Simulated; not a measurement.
All numbers below come from an electronic-structure code, DFT PBE, scalar-relativistic, plane waves, PAW. Settings: cutoff 420 eV, Γ-centred meshes spaced at most about 0.3 Å⁻¹, and about 0.25 Å⁻¹ or finer for metals (2π included), Gaussian smearing. No spin polarisation.

Temperature and zero-point effects are left out.

Two relaxed structures of LaP5:

A.

```yaml
crystal:
  lattice:
    - [5.59563, 0.00000, 0.00000]
    - [0.00000, 9.73905, 0.00000]
    - [-2.58168, 0.00000, 9.49891]
  atoms:
    - { symbol: La, position: [0.34954, 0.75000, 0.50242] }
    - { symbol: La, position: [0.40235, 0.75000, 0.04248] }
    - { symbol: La, position: [0.59765, 0.25000, 0.95752] }
    - { symbol: La, position: [0.65046, 0.25000, 0.49758] }
    - { symbol: P, position: [0.98562, 0.59709, 0.81271] }
    - { symbol: P, position: [0.01438, 0.09709, 0.18729] }
    - { symbol: P, position: [0.98562, 0.90291, 0.81271] }
    - { symbol: P, position: [0.42723, 0.03465, 0.66282] }
    - { symbol: P, position: [0.42723, 0.46535, 0.66282] }
    - { symbol: P, position: [0.57277, 0.53465, 0.33718] }
    - { symbol: P, position: [0.05959, 0.41826, 0.68881] }
    - { symbol: P, position: [0.35377, 0.45589, 0.12974] }
    - { symbol: P, position: [0.64623, 0.95589, 0.87026] }
    - { symbol: P, position: [0.01438, 0.40291, 0.18729] }
    - { symbol: P, position: [0.94041, 0.91826, 0.31119] }
    - { symbol: P, position: [0.64623, 0.54411, 0.87026] }
    - { symbol: P, position: [0.95620, 0.75000, 0.15980] }
    - { symbol: P, position: [0.90804, 0.75000, 0.63829] }
    - { symbol: P, position: [0.57277, 0.96535, 0.33718] }
    - { symbol: P, position: [0.04380, 0.25000, 0.84020] }
    - { symbol: P, position: [0.35377, 0.04411, 0.12974] }
    - { symbol: P, position: [0.05959, 0.08174, 0.68881] }
    - { symbol: P, position: [0.94041, 0.58174, 0.31119] }
    - { symbol: P, position: [0.09196, 0.25000, 0.36171] }
```

B.

```yaml
crystal:
  lattice:
    - [5.62296, -1.72336, 0.00000]
    - [5.62296, 1.72336, 0.00000]
    - [-3.35520, 0.00000, 5.86211]
  atoms:
    - { symbol: La, position: [0.65070, 0.65070, 0.73072] }
    - { symbol: P, position: [0.00638, 0.00638, 0.94639] }
    - { symbol: P, position: [0.36745, 0.36745, 0.67530] }
    - { symbol: P, position: [0.88701, 0.88701, 0.42407] }
    - { symbol: P, position: [0.56505, 0.56505, 0.21905] }
    - { symbol: P, position: [0.35675, 0.35675, 0.17115] }
```

Question: Which would you expect to be lower, and how large is the difference?

Answer: A is lower, by 266 meV/atom. A has space group P2_1/m (No. 11), 21.6 Å³/atom and a gap of 0.15 eV on its mesh; B has space group Cm (No. 8), 18.9 Å³/atom and no gap. Counting P atoms around La (those within 1.25 times the shortest such distance or 1.15 times the sum of covalent radii; a plus sign parts nearer from farther groups; a slash parts the counts of unlike sites), A has La 8+1/8+2 and B has La 10+2. A and B both hold P–P nets. The lower one is the more open, so pressure narrows the difference. Origin: A, reached from a cell as deposited in COD, among other starts; B, invented.

Kohn–Sham gaps at this level usually fall short of measured ones. Cells relaxed within their symmetry can be saddle points.
